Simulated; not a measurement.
NbB$_{2}$: a prediction, then the measurements

Method: DFT PBE, scalar-relativistic, plane waves, PAW.

Plane waves to 420 eV, a k mesh through Γ of 18×18×14 on the computed 3-atom cell and Gaussian smearing (0.10 eV); no spin polarisation.

Relaxed structure:

```
Nb B
1.0
     3.10883    0.00000    0.00000
    -1.55441    2.69232    0.00000
     0.00000    0.00000    3.32735
Nb B
1 2
Direct
  0.00000 0.00000 0.00000
  0.33333 0.66667 0.50000
  0.66667 0.33333 0.50000
```

- Space group: P6/mmm (No. 191)
- Volume per atom: 62.6 bohr³
- Formation energy from the elements' standard states (uncorrected): -0.730 eV/atom
- Kohn–Sham band gap: none (metal)
- Density of states at the Fermi level: 1.1 states/eV per cell
- Orbital (Löwdin) character within 0.5 eV of the Fermi level: Nb 4d 73 %, B 2p 23 %
- Bader charge by site (e): Nb (1 in the cell) 1.34, B (2 in the cell) -0.67

**Against measurements.**

A measured lattice constant a of NbB2 is 3.1125 Å (powder; “Evidence of unconventional superconductivity in the Ni-doped NbB2 system”, 2018, arxiv:1810.09976); the calculated 3.109 Å falls short of it by 0.1 %. Measured lattice constant c of NbB2: 3.2653 Å (powder; “Evidence of unconventional superconductivity in the Ni-doped NbB2 system”, 2018, arxiv:1810.09976). This calculation gives 3.327 Å (+1.9 %). The calculation is for 0 K without zero-point motion.

It was relaxed from a cell as deposited in COD. Löwdin shares on free-atom orbitals overweight diffuse shells.

Wall times with 3 atoms in the input, where recorded: PBE cell relaxation, 14 s; PBE single point, 21 s. They ran on one thread of Intel Xeon 6975P-C (Granite Rapids). Launch command: `dft run input.yaml --threads 1 --pin off --max-ram 2560MiB --backend cpu --events-out ev --progress --plain --runs-dir out`. The times give a sense of scale, and aren't a controlled comparison. The hosts were shared, and the program was a development build.
